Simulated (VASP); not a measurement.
A calculation with VASP 6.6.1 of TiS (ASE script, Cartesian positions):

File run.py:

```python
from ase.calculators.vasp import Vasp
from ase.dft.bandgap import bandgap
from ase.io import read

atoms = read('TiS.xyz')
calc = Vasp(
    directory='calc',
    xc='pbesol',
    pp='PBE',
    setups='recommended',
    pp_version='54',
    prec='Accurate',
    encut=520,
    ediff=1e-06,
    ismear=0,
    sigma=0.1,
    lreal=False,
    lasph=True,
    nelm=60,
    algo='Normal',
    isif=2,
    lwave=False,
    lcharg=False,
    kpts=[9, 9, 8],
    gamma=True,
)
atoms.calc = calc

print('energy (eV):', atoms.get_potential_energy())
print('free energy (eV):', atoms.get_potential_energy(force_consistent=True))
print('forces (eV/A):')
print(atoms.get_forces())
print('stress (eV/A^3, Voigt):', atoms.get_stress())
print('Fermi level (eV):', calc.get_fermi_level())
gap, top, bottom = bandgap(calc)
print('band gap (eV):', gap, 'from (spin, k, band)', top, 'to', bottom)
```

Contents of TiS.xyz:

```xyz
2
Lattice="3.2671707815 0.0000000000 0.0000000000 -1.6335853908 2.8294528953 0.0000000000 0.0000000000 0.0000000000 3.2170621100" Properties=species:S:1:pos:R:3 pbc="T T T"
Ti     1.6335853909      0.9431509650      0.0000000000
S      0.0000000000      0.0000000000      1.6085310550
```

Potentials or basis: VASP PAW PBE potentials, release 54 (Ti_sv, S).

Launch:

```sh
$ python run.py
```

The cell comes from a database or a generator and needn't be the stable form of this composition.

Q: Write the same calculation in another form: native input, structure from a POSCAR.

A: As run:

File INCAR:

```
PREC     = Accurate       # precision mode
ENCUT    = 520            # plane-wave cutoff, eV
EDIFF    = 1E-6           # SCF threshold, eV
ISMEAR   = 0              # smearing method
SIGMA    = 0.1            # smearing width, eV
LREAL    = False          # projectors in reciprocal space
LASPH    = True           # aspherical terms in the spheres
NELM     = 60             # most SCF steps
ALGO     = Fast           # electronic algorithm
ISIF     = 2              # what is computed and relaxed
LWAVE    = False          # write WAVECAR
LCHARG   = True           # write CHGCAR
GGA      = PS             # functional
LELF     = True           # ELF
LVHAR    = True
```

The input KPOINTS:

```
Automatic mesh
0
Gamma
  9 9 8
```

The input POSCAR:

```
TiS
1.0
    3.2671707815      0.0000000000      0.0000000000
   -1.6335853908      2.8294528953      0.0000000000
    0.0000000000      0.0000000000      3.2170621100
Ti S
1 1
Direct
    0.6666666667      0.3333333333      0.0000000000
    0.0000000000      0.0000000000      0.5000000000
```

Potentials or basis: VASP PAW PBE potentials, release 54 (Ti_sv, S).

Run with:

```sh
$ cat potpaw_PBE.54/Ti_sv/POTCAR potpaw_PBE.54/S/POTCAR > POTCAR
$ mpirun -np 1 vasp_std > vasp.out
```

Both were run:

|  | ASE script, Cartesian positions | native input, structure from a POSCAR |
| --- | --- | --- |
| Pressure | -5.4 GPa | -5.2 GPa |
| Band gap on the k mesh | none (metal or under the smearing width) | none (metal or under the smearing width) |

Keys that steer only the numerical path or the files written may differ.

Caveat: the PAW data sets were made with another functional, which shifts forces and pressure a little.

Time and hardware: of two timed runs behind this (PBEsol single point; inputs of 2 atoms), the shorter needed 8.5 s of wall time and the longer 19 s, on one MPI rank of Intel Xeon 6975P-C (Granite Rapids). The hosts were shared with other jobs, which can slow a run.
